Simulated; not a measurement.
# ZrS3 (P2_1/m): notebook

One crystal, ZrS3, is run at these levels: PBEsol; tasks: single point, equation of state.

Everything below comes from runs of the program. Logs are shortened: lines on timing, memory, paths and dates and some standing lists are left out, and cuts for length are marked.

## Step 1: The structure

Symmetry: P2_1/m, No. 11, monoclinic system. The conventional cell has a = 5.178 Å, b = 3.652 Å, c = 9.198 Å, α = 90.00°, β = 97.42°, γ = 90.00°. Around Zr (site symmetry m) lie 8 S at 2.61 to 2.74 Å. S (site symmetry m) has 1 S at 2.06 Å as nearest neighbours. S (site symmetry m) has 4 Zr at 2.61 to 2.74 Å as nearest neighbours. Around S (site symmetry m) lie 1 S at 2.06 Å.

The cell comes from a database or a generator and needn't be the stable form of this composition.

## Step 2: Single point, PBEsol, 20.27 Å³/atom (volume scaled by 0.94)

File input.yaml:

```yaml
crystal:
  lattice:
    - [5.0727712584, 0.0, 0.0]
    - [0.0, 3.5770807912, 0.0]
    - [-1.1639615127, 0.0, 8.9346248467]
  atoms:
    - { symbol: Zr, position: [0.71524155, 0.25, 0.34821327] }
    - { symbol: Zr, position: [0.28475845, 0.75, 0.65178673] }
    - { symbol: S, position: [0.47661566, 0.75, 0.17618738] }
    - { symbol: S, position: [0.52338434, 0.25, 0.82381262] }
    - { symbol: S, position: [0.76213642, 0.75, 0.55279375] }
    - { symbol: S, position: [0.23786358, 0.25, 0.44720625] }
    - { symbol: S, position: [0.12573562, 0.25, 0.82409441] }
    - { symbol: S, position: [0.87426438, 0.75, 0.17590559] }
hamiltonian:
  xc: pbesol
  pseudopotentials: { kind: paw }
kpoints:
  mp_grid: { grid: [5, 7, 3] }
scf:
  occupations: { method: fermi_dirac, width: 0.05 }
output:
  forces: true
  stress: true
  eigenvalues: true
  write_density: true
  write_potential: true
  elf: true
  volumetric_format: npy
```

Potentials or basis: built-in PAW.

The run is started by

```sh
$ dft run input.yaml --threads 4 --pin off --max-ram 11264MiB --backend cpu --events-out ev --progress --plain --runs-dir out
```

Standard output:

```text
Warning: RAYON_NUM_THREADS=4 ignored (pool sized by the plan → 4); use --threads N
Engine: dft, x86_64-unknown-linux-gnu
Pseudopotentials: kind: paw
Pseudopotential: Zr, paw, valence charge 12, recommended cutoff 420 eV (normal), Zr.paw
Pseudopotential: S, paw, valence charge 6, recommended cutoff 420 eV (normal), S.paw
Functional definition: PBEsol
  exchange = pbesol_x
  correlation = pbesol_c
Crystal: 8 atoms, lattice volume = 162.125 Å³
Basis set: ecut = 420 eV, 3159 PW (Γ), exchange–correlation on 72×48×128 points (8 copies of the dense FFT grid, shifted against one another)
Bands: 38, of which v1, the nominal top of the filled ones, is band 30 counted from 1 (29 counted from 0)
Symmetry: 4 space group operations
Space group: P21/m (ITA 11), of the structure as read, at distance tolerance 5.5e-5 Å
k-points: 32 of 105
Non-local potential: Zr, projectors of the file, l = 0: 3, l = 1: 2, l = 2: 2, l = 3: 2
Non-local potential: S, projectors of the file, l = 0: 2, l = 1: 2, l = 2: 2
PAW form: soft (Blöchl's): semilocal exchange-correlation on the pseudo side does not see the compensation charge
PAW frozen core: Zr, regenerated for the run's functional, and the local potential with it (the file was generated under x = pbe(κ = 0.804, μ = 0.2195149727645171), c = pbe(β = 0.06672455060314922))
PAW frozen core: S, regenerated for the run's functional, and the local potential with it (the file was generated under x = pbe(κ = 0.804, μ = 0.2195149727645171), c = pbe(β = 0.06672455060314922))
PAW one-centre angular grid: Zr, 590 points (default); XC on 64 Gauss nodes
PAW one-centre angular grid: S, 110 points (default); XC on 64 Gauss nodes
Initial density: superposition of atomic densities (neutral atoms: chi_scale 0, normalization atom), corrected by the library's trained network
Initial wavefunctions: pseudopotential atomic-orbital guess
Functional: x = pbesol(κ = 0.804, μ = 0.12345679012345678), c = pbesol(β = 0.046)
SCF iter   1: F=—  HF=-13576.914055 eV  |F-HF|=—  |Δ(HF+E_count)|=         —  Δρ=7.45e-3  dr2=2.46e-1  ethr=1.77e-3  ⟨swp⟩=6.0  Hψ=5320  notcnv=0  defer=1
preconditioner: auto → Resta (q_TF=auto, 2.312 Å⁻¹)  ε∞=6.0  [insulator: Δε(μ)=0.909 eV  Ē_g=8.652 eV  σ=0.050 eV  W_gap=1.00  n_scr=36 (ndim 8)  ℏωp=19.3 eV  f_vac=0.014  D(μ)=0.00/eV (n_scr^D=0)  ε∞_Penn≈6.0]
SCF iter   2: F=—  HF=-13576.879074 eV  |F-HF|=—  |Δ(HF+E_count)|=   3.50e-2  Δρ=2.75e-3  dr2=1.27e-2  ethr=4.10e-4  ⟨swp⟩=2.5  Hψ=1685  notcnv=0  defer=70
SCF iter   3: F=—  HF=-13576.879067 eV  |F-HF|=—  |Δ(HF+E_count)|=   7.29e-6  Δρ=1.39e-3  dr2=3.21e-3  ethr=2.12e-5  ⟨swp⟩=2.4  Hψ=1646  notcnv=0  defer=70
SCF iter   4: F=—  HF=-13576.879186 eV  |F-HF|=—  |Δ(HF+E_count)|=   1.19e-4  Δρ=2.09e-4  dr2=1.07e-4  ethr=5.34e-6  ⟨swp⟩=2.0  Hψ=1786  notcnv=0  defer=70
SCF iter   5: F=—  HF=-13576.879199 eV  |F-HF|=—  |Δ(HF+E_count)|=   1.35e-5  Δρ=7.79e-5  dr2=1.09e-5  ethr=1.78e-7  ⟨swp⟩=2.3  Hψ=1752  notcnv=0  defer=70
SCF iter   6: F=—  HF=-13576.879368 eV  |F-HF|=—  |Δ(HF+E_count)|=   1.69e-4  Δρ=1.76e-5  dr2=7.42e-7  ethr=1.82e-8  ⟨swp⟩=2.0  Hψ=1773  notcnv=0  defer=70
SCF iter   7: F=-13576.879369 eV  HF=-13576.879369 eV  |F-HF|=2.79e-8  |Δ(HF+E_count)|=   2.97e-7  Δρ=4.49e-6  dr2=5.53e-8  ethr=1.67e-10  ⟨swp⟩=14.6  Hψ=9364  notcnv=0
SCF 1 converged in 7 iterations: F = -13576.879369 eV  dr2 = 5.53e-8
SCF converged after 7 iterations
Free energy (F): -13576.879369 eV
Harris-Foulkes:  -13576.879369 eV  (|F-HF|=2.79e-8)
Internal energy: -13576.879364 eV  (E = F + TS)
E sigma→0 (E₀):  -13576.879366 eV
Entropy (-TS):   -0.000005 eV (-0.001 meV/atom)
Fermi energy:    8.245716 eV
--- Per-component energies (eV) ---
  E_band       = -284.164990
  E_kinetic    = 1317.526528
  E_local      = -3089.787988  (includes V_loc(G=0)·N_el)
  E_nonlocal   = 332.616105
  E_hartree    = 1129.816957
  E_xc         = -903.354847
  E_vxc        = -912.315108  (∫ρ·V_xc dr)
  E_paw        = -9304.412042  (= ΣΔE_a)
  E_vpaw       = -191.836724  (= ΣTr[D̂ρ^β])
  E_aug_tail   = 0.000055  (compensation charges beyond the density's cutoff)
  E_ewald      = -3059.987268
  E_core_change = 0.703137  (= ΣΔE_core)
  E_smearing   = -0.000005  (= −TS)
  E_closure    = 0.000000  (closes the sum)
  Σ components = -13576.879369   (vs F -13576.879369, Δ=0.00e0)
--- Forces (eV/Å), atoms counted from 1 ---
  atom   1  Zr     0.00382514    -0.00000000     0.11136554
  atom   2  Zr    -0.00382514     0.00000000    -0.11136554
  atom   3  S     -1.16416733     0.00000000    -0.26870161
  atom   4  S      1.16416733    -0.00000000     0.26870161
  atom   5  S     -0.00069347    -0.00000000     0.40184373
  atom   6  S      0.00069347     0.00000000    -0.40184373
  atom   7  S     -1.16303302    -0.00000000     0.25851233
  atom   8  S      1.16303302     0.00000000    -0.25851233
  max |Σ_I F_I| component: 5.55e-17 eV/Å
--- Stress (GPa, compression-positive) ---
        5.182153      -0.000000       0.033406
       -0.000000       3.149289      -0.000000
        0.033406      -0.000000       3.112223
  P = ⅓ Tr σ = 3.8146 GPa (38.146 kbar)
--- Band table (eV; the first three rows and the last of 32) ---
  k-point 0: bands = ["-40.5758", "-40.5713", "-18.8628", "-18.8056", "-18.6722", "-18.6579", "-18.5933", "-18.5546", "-7.6416", "-7.3690", "-4.8159", "-3.6331", "-2.2331", "-2.2066", "1.7480", "2.0528", "2.9528", "3.1412", "3.2118", "3.9632", "4.1390", "5.2617", "5.6937", "6.6708", "7.2106", "7.2616", "7.2859", "7.3660", "7.6051", "7.7014", "8.7969", "9.2244", "11.2310", "11.2916", "11.7194", "11.9282", "12.0917", "12.1054"]
  k-point 1: bands = ["-40.5758", "-40.5713", "-18.8626", "-18.8058", "-18.6722", "-18.6579", "-18.5933", "-18.5546", "-7.5844", "-7.4361", "-4.7991", "-3.6332", "-2.2369", "-2.2027", "1.8521", "2.0730", "2.3216", "3.2081", "3.7534", "3.9928", "4.0971", "5.4055", "5.7326", "6.3794", "7.1414", "7.2190", "7.3557", "7.4096", "7.5607", "7.6801", "8.7087", "9.3306", "11.2176", "11.3092", "11.6178", "11.9300", "11.9669", "12.0758"]
  k-point 2: bands = ["-40.5727", "-40.5687", "-18.8472", "-18.8021", "-18.7215", "-18.7157", "-18.5857", "-18.5508", "-7.5484", "-7.3195", "-4.7598", "-3.6268", "-2.1931", "-2.1701", "1.8764", "2.0102", "3.1123", "3.1317", "3.3273", "3.8142", "4.1425", "5.1357", "5.2032", "6.5945", "6.7618", "6.8034", "6.9550", "7.2615", "7.3252", "7.3883", "9.3913", "9.7715", "11.2648", "11.4701", "11.6987", "11.7046", "11.7451", "12.0102"]
  k-point 31: bands = ["-40.5591", "-40.5587", "-18.9464", "-18.9447", "-18.7696", "-18.7646", "-18.5547", "-18.5520", "-7.0714", "-7.0393", "-3.9138", "-3.7880", "-2.8074", "-2.7820", "2.4899", "2.6403", "3.5778", "3.7017", "4.1890", "4.2932", "4.3591", "4.4276", "4.6311", "4.6983", "5.7455", "5.8489", "6.0900", "6.3022", "6.7388", "6.8045", "9.9308", "10.0272", "10.8630", "11.0849", "11.2594", "11.2916", "11.8748", "12.1631"]
```

Run time: 2.3 s. Hardware: 4 threads of Intel Xeon 6975P-C (Granite Rapids), shared host; peak memory 0.61 GiB.

What came out:

* Free energy: -13576.8794 eV
* Pressure: 3.8 GPa
* Largest force: 1.195 eV/Å
* Band gap on the k mesh: 0.97 eV, indirect (least direct gap 1.03 eV)

Caveat: odd divisions of the mesh miss points on the zone boundary, where band edges often lie, so the gap on the mesh can be too wide; this functional lacks dispersion, which binds the layers, so the pressure and a relaxed spacing across them are unreliable; the PAW data sets come from PBE, with cores solved anew for the run's functional, which leaves a small shift of forces and pressure; forces of over 1 eV/Å show positions far from the minimum, so gaps and moduli don't describe the material at rest.

## Step 3: Single point, PBEsol, 20.70 Å³/atom (volume scaled by 0.96)

input.yaml, as its differences from that of step 2:

```diff
@@ -2,5 +2,5 @@
   lattice:
-    - [5.0727712584, 0.0, 0.0]
-    - [0.0, 3.5770807912, 0.0]
-    - [-1.1639615127, 0.0, 8.9346248467]
+    - [5.1084961767, 0.0, 0.0]
+    - [0.0, 3.602272331, 0.0]
+    - [-1.1721586948, 0.0, 8.9975468131]
   atoms:
```

Potentials or basis: built-in PAW.

The run is started by

```sh
$ dft run input.yaml --threads 4 --pin off --max-ram 11264MiB --backend cpu --events-out ev --progress --plain --runs-dir out
```

Wall time 2.5 s (4 threads of Intel Xeon 6975P-C (Granite Rapids), shared host); peak memory 0.62 GiB.

It converged, with:

- Free energy: -13576.9364 eV
- Pressure: 1.5 GPa
- Largest force: 0.844 eV/Å
- Band gap on the k mesh: 1.00 eV, indirect (least direct gap 1.06 eV)

Caveat: odd divisions of the mesh miss points on the zone boundary, where band edges often lie, so the gap on the mesh can be too wide; this functional lacks dispersion, which binds the layers, so the pressure and a relaxed spacing across them are unreliable; the PAW data sets come from PBE, with cores solved anew for the run's functional, which leaves a small shift of forces and pressure.

## Step 4: Single point, PBEsol, 21.13 Å³/atom (volume scaled by 0.98)

input.yaml, as its differences from that of step 3:

```diff
@@ -2,5 +2,5 @@
   lattice:
-    - [5.1084961767, 0.0, 0.0]
-    - [0.0, 3.602272331, 0.0]
-    - [-1.1721586948, 0.0, 8.9975468131]
+    - [5.1437282982, 0.0, 0.0]
+    - [0.0, 3.6271163735, 0.0]
+    - [-1.1802428034, 0.0, 9.059600821]
   atoms:
@@ -25,5 +25 @@
   eigenvalues: true
-  write_density: true
-  write_potential: true
-  elf: true
-  volumetric_format: npy
```

The run is started by

```sh
$ dft run input.yaml --threads 4 --pin off --max-ram 11264MiB --backend cpu --events-out ev --progress --plain --runs-dir out
```

Run time: 2.1 s. Hardware: 4 threads of Intel Xeon 6975P-C (Granite Rapids), shared host; peak memory 0.62 GiB.

Results (log left out):

* Free energy: -13576.9468 eV
* Pressure: -0.5 GPa
* Largest force: 0.533 eV/Å
* Band gap on the k mesh: 1.03 eV, indirect (least direct gap 1.08 eV)

Caveat: odd divisions of the mesh miss points on the zone boundary, where band edges often lie, so the gap on the mesh can be too wide; this functional lacks dispersion, which binds the layers, so the pressure and a relaxed spacing across them are unreliable; the PAW data sets come from PBE, with cores solved anew for the run's functional, which leaves a small shift of forces and pressure.

## Step 5: Single point, PBEsol, 21.56 Å³/atom

input.yaml, as its differences from that of step 4:

```diff
@@ -2,5 +2,5 @@
   lattice:
-    - [5.1437282982, 0.0, 0.0]
-    - [0.0, 3.6271163735, 0.0]
-    - [-1.1802428034, 0.0, 9.059600821]
+    - [5.1784842734, 0.0, 0.0]
+    - [0.0, 3.65162466, 0.0]
+    - [-1.1882176588, 0.0, 9.120816197]
   atoms:
```

The run is started by

```sh
$ dft run input.yaml --threads 4 --pin off --max-ram 11264MiB --backend cpu --events-out ev --progress --plain --runs-dir out
```

Run time: 2 s. Hardware: 4 threads of Intel Xeon 6975P-C (Granite Rapids), shared host; peak memory 0.62 GiB.

The run converged. Its results:

- Free energy: -13576.9152 eV
- Pressure: -2.4 GPa
- Largest force: 0.310 eV/Å
- Band gap on the k mesh: 1.06 eV, indirect (least direct gap 1.11 eV)

Caveat: odd divisions of the mesh miss points on the zone boundary, where band edges often lie, so the gap on the mesh can be too wide; this functional lacks dispersion, which binds the layers, so the pressure and a relaxed spacing across them are unreliable; the PAW data sets come from PBE, with cores solved anew for the run's functional, which leaves a small shift of forces and pressure.

## Step 6: Single point, PBEsol, 21.99 Å³/atom (volume scaled by 1.02)

input.yaml, as its differences from that of step 5:

```diff
@@ -2,5 +2,5 @@
   lattice:
-    - [5.1784842734, 0.0, 0.0]
-    - [0.0, 3.65162466, 0.0]
-    - [-1.1882176588, 0.0, 9.120816197]
+    - [5.2127798707, 0.0, 0.0]
+    - [0.0, 3.6758083095, 0.0]
+    - [-1.1960868792, 0.0, 9.1812207136]
   atoms:
```

Potentials or basis: built-in PAW.

The run is started by

```sh
$ dft run input.yaml --threads 4 --pin off --max-ram 11264MiB --backend cpu --events-out ev --progress --plain --runs-dir out
```

Run time: 1.7 s. Hardware: 4 threads of Intel Xeon 6975P-C (Granite Rapids), shared host; peak memory 0.62 GiB.

Results (log left out):

- Free energy: -13576.8457 eV
- Pressure: -4.0 GPa
- Largest force: 0.315 eV/Å
- Band gap on the k mesh: 1.08 eV, indirect (least direct gap 1.13 eV)

Caveat: odd divisions of the mesh miss points on the zone boundary, where band edges often lie, so the gap on the mesh can be too wide; this functional lacks dispersion, which binds the layers, so the pressure and a relaxed spacing across them are unreliable; the PAW data sets come from PBE, with cores solved anew for the run's functional, which leaves a small shift of forces and pressure.

## Step 7: Single point, PBEsol, 22.42 Å³/atom (volume scaled by 1.04)

input.yaml, as its differences from that of step 6:

```diff
@@ -2,5 +2,5 @@
   lattice:
-    - [5.2127798707, 0.0, 0.0]
-    - [0.0, 3.6758083095, 0.0]
-    - [-1.1960868792, 0.0, 9.1812207136]
+    - [5.2466300391, 0.0, 0.0]
+    - [0.0, 3.6996778635, 0.0]
+    - [-1.2038538948, 0.0, 9.2408407005]
   atoms:
```

The run is started by

```sh
$ dft run input.yaml --threads 4 --pin off --max-ram 11264MiB --backend cpu --events-out ev --progress --plain --runs-dir out
```

Wall time 2.3 s (4 threads of Intel Xeon 6975P-C (Granite Rapids), shared host); peak memory 0.62 GiB.

It converged, with:

* Free energy: -13576.7424 eV
* Pressure: -5.5 GPa
* Largest force: 0.506 eV/Å
* Band gap on the k mesh: 1.11 eV, indirect (least direct gap 1.14 eV)

Caveat: odd divisions of the mesh miss points on the zone boundary, where band edges often lie, so the gap on the mesh can be too wide; this functional lacks dispersion, which binds the layers, so the pressure and a relaxed spacing across them are unreliable; the PAW data sets come from PBE, with cores solved anew for the run's functional, which leaves a small shift of forces and pressure.

## Step 8: Single point, PBEsol, 22.85 Å³/atom (volume scaled by 1.06)

input.yaml, as its differences from that of step 7:

```diff
@@ -2,5 +2,5 @@
   lattice:
-    - [5.2466300391, 0.0, 0.0]
-    - [0.0, 3.6996778635, 0.0]
-    - [-1.2038538948, 0.0, 9.2408407005]
+    - [5.2800489659, 0.0, 0.0]
+    - [0.0, 3.723243326, 0.0]
+    - [-1.2115219607, 0.0, 9.2997011454]
   atoms:
```

The run is started by

```sh
$ dft run input.yaml --threads 4 --pin off --max-ram 11264MiB --backend cpu --events-out ev --progress --plain --runs-dir out
```

Run time: 2.2 s. Hardware: 4 threads of Intel Xeon 6975P-C (Granite Rapids), shared host; peak memory 0.62 GiB.

It converged, with:

* Free energy: -13576.6084 eV
* Pressure: -6.9 GPa
* Largest force: 0.733 eV/Å
* Band gap on the k mesh: 1.12 eV, indirect (least direct gap 1.16 eV)

Caveat: odd divisions of the mesh miss points on the zone boundary, where band edges often lie, so the gap on the mesh can be too wide; this functional lacks dispersion, which binds the layers, so the pressure and a relaxed spacing across them are unreliable; the PAW data sets come from PBE, with cores solved anew for the run's functional, which leaves a small shift of forces and pressure.

## Step 9: Equation of state, PBEsol

Potentials or basis: built-in PAW.

No new run: the results of the series are fitted here.

Results:

| Property | Result |
| --- | --- |
| Equilibrium volume | 21.01 Å³/atom |
| Bulk modulus at fixed shape and positions | 98 GPa |
| Pressure derivative of the bulk modulus | 4.2 |

Energy against volume, from the lowest point:
```tsv
volume (Å³/atom)	energy (meV/atom)
20.266	8.43
20.697	1.30
21.128	0.00
21.559	3.96
21.990	12.63
22.422	25.55
22.853	42.29
```

Caveat: the cell was scaled at fixed shape and fractional positions, which overstates the stiffness of a crystal with free parameters, most of all of layers and chains; this functional lacks dispersion, which binds the layers, so the pressure and a relaxed spacing across them are unreliable.
